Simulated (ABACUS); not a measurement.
K2S:

```
K S
1.0
     0.00000    3.70694    3.70694
     3.70694    0.00000    3.70694
     3.70694    3.70694    0.00000
K S
2 1
Direct
  0.25000 0.25000 0.25000
  0.75000 0.75000 0.75000
  0.00000 0.00000 0.00000
```

The cell is a database's computed one.

| Quantity | Value |
| --- | --- |
| Program | ABACUS 3.10.1 |
| Task | single point |
| Functional | PBE |
| Potentials or basis | PseudoDojo NC SR 0.4.1 PBE standard |
| Cutoff | 1007 eV |
| Density cutoff | 4027 eV |
| Basis | plane waves |
| k mesh | 6 × 6 × 6 |
| Occupations | fermi-dirac, width 0.05 eV |
| Spin | no spin polarisation |

On this cell: pressure 0.4 GPa; largest force zero by symmetry; band gap on the k mesh 2.37 eV, indirect (least direct gap 2.56 eV).

The same run follows on a disturbed copy (atoms moved at random, drawn with an rms of 0.05 Å):

```
CELL_PARAMETERS angstrom
0.00000 3.70694 3.70694
3.70694 0.00000 3.70694
3.70694 3.70694 0.00000
ATOMIC_POSITIONS crystal
K 0.25583 0.23884 0.25856
K 0.74806 0.75261 0.75736
S 0.99121 0.01335 0.00183
```

Q: What does the disturbed cell give?

A: The energy moves by +2.9 meV/atom; pressure 0.4 GPa; largest force 0.163 eV/Å; band gap on the k mesh 2.37 eV, indirect (least direct gap 2.55 eV).

Forces in eV/Å, atoms in the order of the input:
```
K    0.092 -0.099  0.038
K   -0.004 -0.031  0.006
S   -0.087  0.131 -0.043
```

Stress tensor (GPa, compression positive):
```
 0.41  0.02 -0.06
 0.02  0.40  0.08
-0.06  0.08  0.41
```

A k mesh can miss the band edges.

Run times: of two timed runs behind this (PBE single point; inputs of 3 atoms), the shorter took 13 s of wall time and the longer 79 s, on 4 MPI ranks of Intel Xeon Platinum 8488C (Sapphire Rapids). Launch command: `OMP_NUM_THREADS=1 mpirun -np 4 abacus > log`. The hosts were shared with other jobs.
